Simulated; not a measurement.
# LiGaO2: an axial (c/a) deformation path

The task here is to estimate one member of a computed series from the others.

Computed with an electronic-structure code (DFT PBE, scalar-relativistic, plane waves, PAW, unless a step's input says otherwise).

### The structure to begin with

Symmetry: R-3m, No. 166, trigonal system. The conventional cell has a = 2.911 Å, b = 2.911 Å, c = 14.466 Å, α = 90.00°, β = 90.00°, γ = 120.00°. Around Li (site symmetry -3m) lie 6 O at 2.14 Å. Around Ga (site symmetry -3m) lie 6 O at 2.00 Å. O (site symmetry 3m) is surrounded by 3 Ga at 2.00 Å and 3 Li at 2.14 Å.

Coordinates:

```cif
data_structure
_symmetry_space_group_name_H-M 'P 1'
_symmetry_Int_Tables_number 1
_cell_length_a 5.1066
_cell_length_b 5.1066
_cell_length_c 5.1066
_cell_angle_alpha 33.124
_cell_angle_beta 33.124
_cell_angle_gamma 33.124
_cell_volume 35.39
loop_
_atom_site_label
_atom_site_type_symbol
_atom_site_fract_x
_atom_site_fract_y
_atom_site_fract_z
_atom_site_occupancy
Li1 Li 0.00000 0.00000 0.00000 1
Ga1 Ga 0.50000 0.50000 0.50000 1
O1 O 0.24170 0.24170 0.24170 1
O2 O 0.75830 0.75830 0.75830 1
```

No relaxation comes first: the listed cell is the starting point.

Set-up of the first run:

Contents of input.yaml:

```yaml
crystal:
  lattice:
    - [1.4556500524, 0.8404199496, 4.822]
    - [-1.4556500524, 0.8404199496, 4.822]
    - [0.0, -1.6808398992, 4.822]
  atoms:
    - { symbol: Li, position: [0.0, 0.0, 0.0] }
    - { symbol: Ga, position: [0.5, 0.5, 0.5] }
    - { symbol: O, position: [0.2417, 0.2417, 0.2417] }
    - { symbol: O, position: [0.7583, 0.7583, 0.7583] }
basis:
  ecutwfc: 420
kpoints:
  mp_grid: { grid: [12, 12, 12] }
hamiltonian:
  xc: pbe
scf:
  occupations: { method: gaussian, width: 0.05 }
output:
  forces: true
  stress: true
  eigenvalues: true
```

Steps of the session up to this table: Zero of the scan; ρ = 0.850; ρ = 1.200; Point ρ = 0.920; Point ρ = 1.100; Point ρ = 0.960; Point ρ = 1.050; ρ = 0.800; At ρ = 1.300.

One of the session's tables, all rows but one given; the rest of the session is left out.

| ρ | ΔE (meV/atom) | pressure (GPa) | gap on the mesh (eV) |
| --- | --- | --- | --- |
| 0.800 | 166.6 | 1.2 | 2.53 |
| 0.850 | 92.5 | 2.4 | 3.01 |
| 0.920 | 24.3 | 4.2 | 3.64 |
| 0.960 | ? | ? | ? |
| 1.000 | 0.0 | 6.1 | 4.11 |
| 1.050 | 13.8 | 7.2 | 4.10 |
| 1.100 | 49.1 | 8.4 | 3.96 |
| 1.200 | 180.8 | 10.7 | 3.43 |
| 1.300 | 386.5 | 13.1 | 2.59 |

**Question.** Estimate the row for ρ = 0.960.

Worked estimate for «ΔE (meV/atom)». A straight line through the neighbours (0.920, 24.3) and (1.000, 0.0) gives 24.3 + (0.0 − 24.3) × (0.960 − 0.920) / (1.000 − 0.920) = 12.2; a parabola fitted to 4 rows on both sides gives 5.0.

**Answer.** ΔE (meV/atom): 5.0; pressure (GPa): 5.1; gap on the mesh (eV): 3.89. In «ΔE (meV/atom)» the line misses by +7.2 and the parabola by 0.0.

Timing: 8 of the runs behind this (PBE single point; inputs of 4 atoms) took 5.9 to 6.4 s of wall time each (median 6 s), on one thread (processor not recorded). The program was a development build.
